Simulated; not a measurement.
The system is TiAs.

```
CELL_PARAMETERS angstrom
3.68019 0.00000 0.00000
-1.84009 3.18714 0.00000
0.00000 0.00000 6.02367
ATOMIC_POSITIONS crystal
As 0.33333 0.66667 0.25000
As 0.66667 0.33333 0.75000
Ti 0.00000 0.00000 0.00000
Ti 0.00000 0.00000 0.50000
```

The cell is a database's computed one.

Base run:

| Item | Value |
| --- | --- |
| Program | unnamed code |
| Functional | PBEsol |
| Potentials or basis | all-electron LAPW, scalar-relativistic |
| Cutoff | 244 eV (chosen from the basis error) |
| Basis error allowed | 0.002 eV/atom |
| k mesh | 8 × 8 × 5 |
| Occupations | fermi-dirac, width 0.05 eV |
| Spin | no spin polarisation |

Its results: band gap on the k mesh none (metal or under the smearing width); pressure -3.5 GPa.

Problem. The run is repeated on the same cell with these changes: hubbard terms from none to Ti d U = 4 eV. What comes out?

Solution. Band gap on the k mesh none (metal or under the smearing width); pressure 1.5 GPa.

Caveats: U is the effective U less J, on atomic orbitals that reach past the spheres (some runs); U without spin polarisation on a metal has little footing (some runs); the U is typed as a test and isn't derived for this compound (some runs).

Run times: of two timed runs behind this (inputs of 4 atoms), the shorter took 13 s of wall time and the longer 16 s, on 2 threads of Arm Neoverse V1. Launch command: `dft run input.yaml --threads 2 --pin off --max-ram 8192MiB --backend cpu --events-out ev --progress --plain --runs-dir out`. The hosts were shared, so the times are rough. The program was a development build.
